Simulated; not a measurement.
Runs of the program on EuS. The structure is cubic, space group Fm-3m (No. 225). The conventional cell has a = 5.957 Å, b = 5.957 Å, c = 5.957 Å, α = 90.00°, β = 90.00°, γ = 90.00°. Eu (site symmetry m-3m) has 6 S at 2.98 Å as nearest neighbours. Around S (site symmetry m-3m) lie 6 Eu at 2.98 Å.

```csv
task,level,spin,cell,k mesh,points for each segment of the path,mesh quality,gap on the mesh (eV),pressure (GPa),moment (μB),relaxed volume (Å³/atom)
relaxation of cell and atoms,RPBE,"collinear, ferromagnetic start",relaxed,8 × 8 × 8,-,not flagged,none,0.0,6.99,26.27
band structure,revPBE,"collinear, ferromagnetic start",as given,8 × 8 × 8,14,not flagged,none,-0.8,6.99,-
single point,PBE0,"non-collinear, ferromagnetic start, SOC",as given,4 × 4 × 4,-,coarse,(a),(c),-,-
band structure,BLYP,"collinear, ferromagnetic start",as given,8 × 8 × 8,14,not flagged,none,(b),6.98,-
relaxation of cell and atoms,HSE03,"collinear, ferromagnetic start",relaxed,4 × 4 × 4,-,coarse,0.55,0.0,7.00,26.70
```

Alike in all rows: potentials or basis built-in PAW; cutoff (eV) 420; smearing fermi-dirac 0.05 eV.

Q: Estimate the missing entries.

A: (a) 1.15; (b) 0.7; (c) 0.4.

Caveats: some runs use coarse meshes; the PAW data sets come from PBE, with cores solved anew for the run's functional, which leaves a small shift of forces and pressure; spin-orbit coupling is left out, which moves the levels of the heavy elements (some runs); a cell with one magnetic atom can't hold antiferromagnetic order, which such compounds often take (some runs); without U or exact exchange the f levels are misplaced, which can close gaps and shift moments and volumes (some runs); the plane-wave basis is chosen anew once the cell has moved, so the energies of steps on either side of that aren't comparable (some runs); the magnetic or orbital state may not be the lowest (some runs); moments are unreliable in this version under spin-orbit coupling with a hybrid or U, so they aren't listed (some runs).

A k mesh can miss the band edges, and rows without SOC leave out spin-orbit coupling on Eu.

A gap of «none» marks a metal or a gap under the smearing width.

Runs at the PBE level aren't shown here.

Wall time of the runs with 2 atoms in the input: revPBE band structure, 4.4 s; BLYP band structure, 4.6 s; RPBE cell relaxation, 6.2 s; HSE03 cell relaxation, 52 s; PBE0 single point with spin-orbit coupling, 2.9 min. They ran on 2 threads of Intel Xeon 6975P-C (Granite Rapids) or Intel Xeon Platinum 8488C (Sapphire Rapids). Launch command: `dft run input.yaml --threads 2 --pin off --max-ram 5632MiB --backend cpu --events-out ev --progress --plain --runs-dir out`. The times give a sense of scale, and aren't a controlled comparison. The hosts were shared, and the program was a development build.
